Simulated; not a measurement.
**YSi2 under changes of volume**

One of the cells (17.715 Å³/atom); the others are scaled copies at fixed shape and fractional positions:

```
Y Si
1.0
     3.85000    0.00000    0.00000
    -1.92500    3.33420    0.00000
     0.00000    0.00000    4.14000
Y Si
1 2
Direct
  0.00000 0.00000 0.00000
  0.66667 0.33333 0.50000
  0.33333 0.66667 0.50000
```

```yaml
Program: an electronic-structure code
Functional: PBE
Potentials_or_basis: all-electron LAPW, scalar-relativistic
Cutoff: 260 eV (chosen from the basis error)
Basis_error_allowed: 0.001 eV/atom
k_mesh: 8 × 8 × 7
Occupations: fermi-dirac, width 0.05 eV
Spin: no spin polarisation
```

| volume (Å³/atom) | energy over the lowest point (meV/atom) | pressure (GPa) |
| --- | --- | --- |
| 16.652 | 146.87 | 20.4 |
| 17.006 | 105.88 | 16.8 |
| 17.360 | 72.47 | 13.5 |
| 17.715 | ? | ? |
| 18.069 | 25.29 | 8.1 |
| 18.423 | 10.11 | 5.7 |
| 18.777 | 0.00 | 3.6 |

What does the run at 17.715 Å³/atom give?

Energy over the lowest point 45.88 meV/atom; pressure 10.6 GPa.

Worked out: A Birch-Murnaghan fit of order 3 (a polynomial in V^(-2/3)) to the other rows has no minimum within the range. It gives 45.78 meV/atom at 17.715 Å³/atom, against the run's 45.88, and -dE/dV = 10.6 GPa, against 10.6.

Energies are extrapolated to zero smearing.

Cost: 7 timed runs behind this (PBE single point; inputs of 3 atoms) needed 7.3 to 7.8 s of wall time each (median 7.7 s), on 2 threads of Arm Neoverse V1. Launch command: `dft run input.yaml --threads 2 --pin off --max-ram 6144MiB --backend cpu --events-out ev --progress --plain --runs-dir out`. The hosts were shared, and the program was a development build.
